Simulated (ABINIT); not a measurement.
Write the native input for ABINIT 10.8.3 (patched build) that does the following.

| Quantity | Value |
| --- | --- |
| Task | single point |
| Functional | PBE |
| Potentials or basis | JTH PAW PBE v2.0 |
| Cutoff | 707 eV |
| k mesh | 7 × 5 × 5 |
| Occupations | fermi-dirac, width 0.05 eV |
| Spin | no spin polarisation |
| Fine-grid cutoff | 1306.15 eV |

Crystal: AlCu.

```
Cu Al
1.0
     4.05572    0.00000    0.00000
     2.01030    5.98666    0.00000
     2.02130    2.08932    5.61687
Cu Al
5 5
Cartesian
  1.9825 2.5112 3.1718
  6.0539 5.5703 2.5100
  4.0265 6.0644 4.0362
  4.0464 2.0064 1.5459
  -0.0396 -0.0161 -0.0206
  2.0342 0.5693 1.3328
  6.0302 7.5828 4.2766
  2.0398 3.5320 0.8582
  6.0491 4.5480 4.7515
  4.0859 4.0975 2.8061
```

The cell comes from a database or a generator and needn't be the stable form of this composition.

The cell isn't the ideal one: atoms moved at random, drawn with an rms of 0.05 Å.

One way to write it, as run:

run.abi

```
# Pseudopotentials
pp_dirpath "./"
pseudos "Cu.GGA_PBE-JTH.xml, Al.GGA_PBE-JTH.xml"

# Structure
acell 7.6642035141 11.9339523154 11.9517025864
rprim
     1.0000000000     0.0000000000     0.0000000000
     0.3183291657     0.9479802436     0.0000000000
     0.3195956363     0.3303497420     0.8881034158
ntypat 2
znucl 29 13
natom 10
typat 1 1 1 1 1 2 2 2 2 2
xred
     0.0971540000     0.2223930000     0.5646990000
     0.8860820000     0.7745050000     0.4468680000
     0.2568700000     0.7622050000     0.7185910000
     0.7420180000     0.2390990000     0.2752170000
    -0.0072350000    -0.0014110000    -0.0036700000
     0.3772180000     0.0122910000     0.2372770000
     0.6112480000     1.0009060000     0.7613770000
     0.1607960000     0.5366510000     0.1527970000
     0.8396830000     0.4644670000     0.8459290000
     0.5056180000     0.5100830000     0.4995860000
chkprim 0
chksymtnons 0
tolsym 1.0e-6

# Plane-wave basis
ecut 707.496042 eV
pawecutdg 48.0
pawxcdev 0

# k points
kptopt 1
ngkpt 7 5 5
nshiftk 1
shiftk 0.0 0.0 0.0

# Exchange and correlation
ixc 11

# Bands and occupations
nband 66
occopt 3
tsmear 0.05 eV

# SCF cycle
nstep 100
tolvrs 1.0e-9

# Output
iomode 3
prtwf 0
prtden 0
prteig 0
prtebands 0
enunit 2
```

Potentials or basis: JTH PAW PBE v2.0.

Launch:

```bash
$ mpirun --bind-to none -np 4 abinit run.abi > log 2>&1
```

It gave:

The pressure is 4.3 GPa and the largest force is 0.901 eV/Å. The band gap on the k mesh is none (metal or under the smearing width). The valence electrons inside the program's atomic spheres are Cu 17.41, 17.42; Al 0.76, 0.74, 0.79.

Wall time 17 min on 4 MPI ranks on Arm Neoverse V1, on a shared host, peak memory 1.4 GiB a rank.
